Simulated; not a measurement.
# NiO2: properties at the relaxed cell

The task here is to estimate one member of a computed series from the others.

Program: an electronic-structure code. Level of theory: DFT PBE+D3(BJ), scalar-relativistic, plane waves, PAW. These are calculated values, not measurements.

2 further runs of the same task are left out: 2 set aside as unsound or not needed.

## The starting structure

The structure is trigonal, space group R-3m (No. 166). The conventional cell has a = 2.811 Å, b = 2.811 Å, c = 14.444 Å, α = 90.00°, β = 90.00°, γ = 120.00°. Ni (site symmetry -3m) is surrounded by 6 O at 1.88 Å. O (site symmetry 3m) has 3 Ni at 1.88 Å as nearest neighbours.

Coordinates:

```
CELL_PARAMETERS angstrom
1.40530 0.81135 4.81450
-1.40530 0.81135 4.81450
0.00000 -1.62270 4.81450
ATOMIC_POSITIONS crystal
Ni 0.00000 0.00000 0.00000
O 0.60130 0.60130 0.60130
O 0.39870 0.39870 0.39870
```

It goes back to an entry of the Materials Project, which need not be the stable form.

This cell was relaxed beforehand with the same method: volume 10.98 Å³/atom, gap on the mesh 1.00 eV.

The first run:

input.yaml

```yaml
crystal:
  lattice:
    - [1.4053036779, 0.8113524567, 4.8145016877]
    - [-1.4053036779, 0.8113524567, 4.8145016877]
    - [0.0, -1.6227049135, 4.8145016877]
  atoms:
    - { symbol: Ni, position: [0.0, 0.0, 0.0], spin: 2.0 }
    - { symbol: O, position: [0.6012961353, 0.6012961353, 0.6012961353] }
    - { symbol: O, position: [0.3987038647, 0.3987038647, 0.3987038647] }
basis:
  ecutwfc: 500
kpoints:
  mp_grid: { grid: [12, 12, 12] }
  band_path:
    path:
      - [[0.0, 0.0, 0.0], [0.5, 0.5, 0.5], [0.81440008, 0.18559992, 0.5]]
      - [[0.5, -0.18559992, 0.18559992], [0.5, 0.0, 0.0], [0.0, 0.0, 0.0], [0.34279996, -0.34279996, 0.0]]
      - [[0.65720004, 0.0, 0.34279996], [0.5, 0.0, 0.5], [0.0, 0.0, 0.0]]
    npoints: 14
hamiltonian:
  xc: r2scan
scf:
  occupations: { method: gaussian, width: 0.02 }
output:
  forces: true
  stress: true
  eigenvalues: true
  populations: true
  dos: { projected: true, de: 0.02, nscf_kmesh: { grid: [18, 18, 18] } }
  bader: true
magnetization:
  spin_polarized: true
```

Steps of the session up to this table: The same geometry with r2SCAN; Seeking the band edges over the whole zone (r2SCAN); Levels beside the edges (r2SCAN); Level of theory: PBE+U+D3(BJ); Level of theory: LDA.

One of the session's tables, all rows but one given; the rest of the session is left out.

```
       level  gap (eV)  pressure (GPa)
  PBE+D3(BJ)      1.00             0.0
      r2SCAN         ?               ?
PBE+U+D3(BJ)      1.36             0.8
         LDA      0.85           -11.3
```

Estimate the missing values for r2SCAN.

**Answer.** gap (eV): 1.43; pressure (GPa): -5.8. In the column «gap (eV)» it is the highest.

All at the geometry relaxed with the first.

To keep in mind: Warnings in the runs' records: seeded moment not kept, stability check not made.

Time and hardware: 6 of the runs behind this (inputs of 3 atoms) took 9.1 s to 4.8 min of wall time each (median 36 s), on 1 to 2 threads of Intel Xeon Platinum 8259CL (Skylake/Cascade Lake), where recorded. Of these: PBE+D3(BJ) cell relaxation, 9.1 s on 2 threads; LDA single point, 40 s on one thread; r2SCAN single point, 1.9 min on one thread; PBE+U+D3(BJ) single point, 4.8 min on one thread. The times give a sense of scale, and aren't a controlled comparison. Some hosts were shared, so the times are rough. The program was a development build.
